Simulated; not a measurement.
**Al$_{2}$Cu: ideal shear of a crystal plane**

Computed with DFT PBEsol, scalar-relativistic, plane waves, PAW. Settings: plane waves to 420 eV, k-mesh 13×13×5 (Γ-centred), Gaussian smearing 0.15 eV. No spin polarisation. Energies are free energies at this smearing, counted from the undisturbed cell; pressure is positive in compression.

The undisturbed cell (relaxed at this level; it needn't be the usual structure):

```yaml
crystal:
  lattice:
    - [-2.02463, 2.02463, -2.86301]
    - [-2.02463, -2.02463, 2.86301]
    - [0.00000, 8.09853, 5.72603]
  atoms:
    - { symbol: Al, position: [0.00000, 0.00000, 0.91665] }
    - { symbol: Al, position: [0.33333, 0.66667, 0.24998] }
    - { symbol: Al, position: [0.66667, 0.33333, 0.58332] }
    - { symbol: Al, position: [0.33333, 0.66667, 0.74998] }
    - { symbol: Al, position: [0.66667, 0.33333, 0.08332] }
    - { symbol: Al, position: [0.00000, 0.00000, 0.41665] }
    - { symbol: Cu, position: [0.66667, 0.33333, 0.83332] }
    - { symbol: Cu, position: [0.00000, 0.00000, 0.16665] }
    - { symbol: Cu, position: [0.33333, 0.66667, 0.49998] }
```

The cut lies on the cell's a–b face, a (1 1 1) plane (indices in the standard cell, whose axes needn't be the Cartesian ones shown) of area 14.20 Å², between layers 1.65 Å apart. Vector c is tilted by f times 1·a + 1·b (length 4.049 Å) with the atoms' Cartesian places fixed: one unrelaxed fault a cell. The traction is dγ/du, the slope of γ against the slip u in Å. Some rows repeat others by symmetry and weren't run.

```
     f  γ (mJ/m²) traction (GPa)
0.0000          0             0.0
0.1000        155             8.1
0.2000        683            18.2
0.3000       1581            24.8
0.4000       2526            19.3
0.5000       2948             0.0
0.6000       2526           -19.3
0.7000       1581           -24.8
0.8000        683           -18.2
0.9000        155            -8.1
```

Read off the first barrier and the stress needed to climb it, and compare with Frenkel's sinusoid.

The first sampled maximum lies at f = 0.500, a slip of 2.02 Å, with γ ≈ 2948 mJ/m², which stands in for the unstable fault energy γ_us, and the steepest sampled slope before it is 24.8 GPa. A sinusoid γ = γ_us sin²(πu/λ) with its maximum there has λ = 4.05 Å and a largest slope πγ_us/λ = 22.9 GPa (1 mJ/m² per Å = 0.01 GPa). The stand-in is too high: the stress and forces give a traction of 50.1 GPa across the line at this point, so it is no saddle, and slip that bends off the line crosses lower.

Is there a metastable fault on this line?

Apart from points where γ returns to about zero, no local minimum shows among the samples, so at this sampling the line offers no fault for a dislocation to split on; a fault can still lie off the line.

The cut is rigid; relaxing the faces lowers these energies and usually the stresses.

In a metal these slopes depend on the k mesh and the smearing.

Cost: 6 runs of about 11 core-minutes in all, on Intel Xeon Platinum 8488C (Sapphire Rapids) (shared hosts).